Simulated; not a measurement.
The system is CdAs2.

```
CELL_PARAMETERS angstrom
-4.01906 4.01906 2.36282
4.01906 -4.01906 2.36282
4.01906 4.01906 -2.36282
ATOMIC_POSITIONS crystal
Cd 0.00000 0.00000 0.00000
Cd 0.75000 0.25000 0.50000
As 0.43671 0.62500 0.31171
As 0.87500 0.68671 0.31171
As 0.31329 0.12500 0.68829
As 0.37500 0.56329 0.68829
```

The cell is a database's computed one.

Base run:

- Program: an electronic-structure code
- Functional: LDA
- Potentials or basis: all-electron LAPW, scalar-relativistic
- Cutoff: 286 eV (chosen from the basis error)
- Basis error allowed: 0.002 eV/atom
- k mesh: 7 × 7 × 7
- Occupations: fermi-dirac, width 0.05 eV
- Spin: no spin polarisation

Its results: band gap on the k mesh 0.16 eV, indirect (least direct gap 0.96 eV); pressure -3.0 GPa; largest force 0.004 eV/Å.

The run is repeated on the same cell with these changes: functional from LDA to PBEsol. What comes out?

Band gap on the k mesh 0.23 eV, indirect (least direct gap 1.04 eV); pressure -1.3 GPa; largest force 0.090 eV/Å.

PBEsol binds less tightly than LDA, so the same cell stands under more pressure.

A k mesh can miss the band edges.

Wall times with 6 atoms in the input: PBEsol band structure, 2.3 min; LDA band structure, 2.6 min. They ran on 4 threads of AMD EPYC 7R43 (Zen 3). This isn't a like-for-like benchmark. The hosts were shared, so the times are rough. The program was a development build.
